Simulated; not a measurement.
## Point defect: F interstitial in Si

The calculation used DFT PBE, scalar-relativistic, plane waves, PAW. Run with 420 eV cutoff, 1×1×1 k-mesh, Gaussian smearing of 0.02 eV, collinear spin in charge 0 alone.

Host crystal, relaxed:

```xyz
4
Lattice="3.8513 0.0000 0.0000 -1.9256 3.3353 0.0000 0.0000 0.0000 6.3650" Properties=species:S:1:pos:R:3 pbc="T T T"
Si    0.0000    2.2235    0.4006
Si    1.9256    1.1118    3.5831
Si    0.0000    2.2235    2.7820
Si    1.9256    1.1118    5.9645
```

Supercell of 16 atoms, rows in host cell vectors: 0 0 1; 0 2 0; -2 -2 0. Atoms relax at the host's cell, keeping the symmetry that the supercell leaves at the site. The cell is small, so energies carry finite-size errors of tenths of an eV. The zone centre alone is far too coarse a mesh for this cell, so the numbers show that error and aren't the defect's converged properties. The host's Kohn–Sham gap is 0.45 eV.

Defect: F interstitial, charge +1.

Command:

```bash
dft run input.yaml --threads 4 --pin off --max-ram 10240MiB --backend cpu --events-out ev --progress --plain --runs-dir out
```

The input:

```yaml
crystal:
  lattice:
    - [0.0, 0.0, 6.3650226989]
    - [-3.8512806406, 6.6706137436, 0.0]
    - [-3.8512806405, -6.6706137437, 0.0]
  atoms:
    - { symbol: Si, position: [0.0635172196, 0.1665766101, 0.3331532203] }
    - { symbol: Si, position: [0.0612113719, 0.6666666667, 0.3333333333] }
    - { symbol: Si, position: [0.0635172196, 0.1665766101, 0.8334233899] }
    - { symbol: Si, position: [0.0635172196, 0.6668467797, 0.8334233899] }
    - { symbol: Si, position: [0.5618124048, 0.8335673338, 0.1664326662] }
    - { symbol: Si, position: [0.5618124048, 0.3328653324, 0.1664326662] }
    - { symbol: Si, position: [0.5618124048, 0.8335673338, 0.6671346676] }
    - { symbol: Si, position: [0.5645727963, 0.3333333333, 0.6666666667] }
    - { symbol: Si, position: [0.4364827804, 0.1665766101, 0.3331532203] }
    - { symbol: Si, position: [0.4387886281, 0.6666666667, 0.3333333333] }
    - { symbol: Si, position: [0.4364827804, 0.1665766101, 0.8334233899] }
    - { symbol: Si, position: [0.4364827804, 0.6668467797, 0.8334233899] }
    - { symbol: Si, position: [0.9381875952, 0.8335673338, 0.1664326662] }
    - { symbol: Si, position: [0.9381875952, 0.3328653324, 0.1664326662] }
    - { symbol: Si, position: [0.9381875952, 0.8335673338, 0.6671346676] }
    - { symbol: Si, position: [0.9354272037, 0.3333333333, 0.6666666667] }
    - { symbol: F, position: [0.25, 0.0, 0.0] }
  host:
    lattice:
      - [3.8512806406, 0.0, 0.0]
      - [-1.9256403203, 3.3353068718, 0.0]
      - [0.0, 0.0, 6.3650226989]
    atoms:
      - { symbol: Si, position: [0.3333333333, 0.6666666667, 0.0629309398] }
      - { symbol: Si, position: [0.6666666667, 0.3333333333, 0.5629309398] }
      - { symbol: Si, position: [0.3333333333, 0.6666666667, 0.4370690602] }
      - { symbol: Si, position: [0.6666666667, 0.3333333333, 0.9370690602] }
total_charge: 1
basis:
  ecutwfc: 420
  xc_grid: 2
kpoints:
  mp_grid: { grid: [1, 1, 1], shift: [0.0, 0.0, 0.0] }
hamiltonian:
  xc: pbe
scf:
  occupations: { method: gaussian, width: 0.02 }
output:
  forces: true
  stress: false
  eigenvalues: true
  charged_corrections:
    defect_position: [0.25, 0.0, 0.0]
    epsilon: [[12.6179, 0.0, 0.0], [0.0, 12.6179, 0.0], [0.0, 0.0, 13.7067]]
relax:
  adjacent_minimum: "off"
  f_tol: 0.025
  max_steps: 45
```

From the output:

```
Warning: RAYON_NUM_THREADS=4 ignored (pool sized by the plan → 4); use --threads N
Crystal: 17 atoms, lattice volume = 327.040 Å³
Basis set: ecut = 420 eV, 6375 PW (Γ), exchange–correlation on 90×108×108 points (8 copies of the dense FFT grid, shifted against one another)
Bands: 52, of which v1, the nominal top of the filled ones, is band 35 counted from 1 (34 counted from 0)
Symmetry: 12 space group operations
Space group: P-6m2 (ITA 187), of the structure as read, at distance tolerance 6.9e-5 Å
k-points: 1
relax step   1: F+E_penalty+E_count = -10978.78659774 eV  Δ(F+E_penalty+E_count) = +0.000e0 eV  max|allowed force component| = 4.207e-1 eV/Å  Δτ_max = 0.0000 Å
relax step   2: F+E_penalty+E_count = -10978.82801271 eV  Δ(F+E_penalty+E_count) = -4.141e-2 eV  max|allowed force component| = 8.471e-2 eV/Å  Δτ_max = 0.0121 Å
relax step   3: F+E_penalty+E_count = -10978.82914882 eV  Δ(F+E_penalty+E_count) = -1.136e-3 eV  max|allowed force component| = 9.639e-3 eV/Å  Δτ_max = 0.0031 Å
SCF converged after 6 iterations
Free energy (F): -10978.829149 eV
E sigma→0 (E₀):  -10978.817865 eV
Fermi energy:    6.560445 eV
```

The relaxation gained 0.04 eV in 3 steps. It took 3.3 s on 4 threads of Intel(R) Xeon(R) Platinum 8259CL CPU @ 2.50GHz (Skylake/Cascade Lake) (shared host), peak memory 0.47 GiB.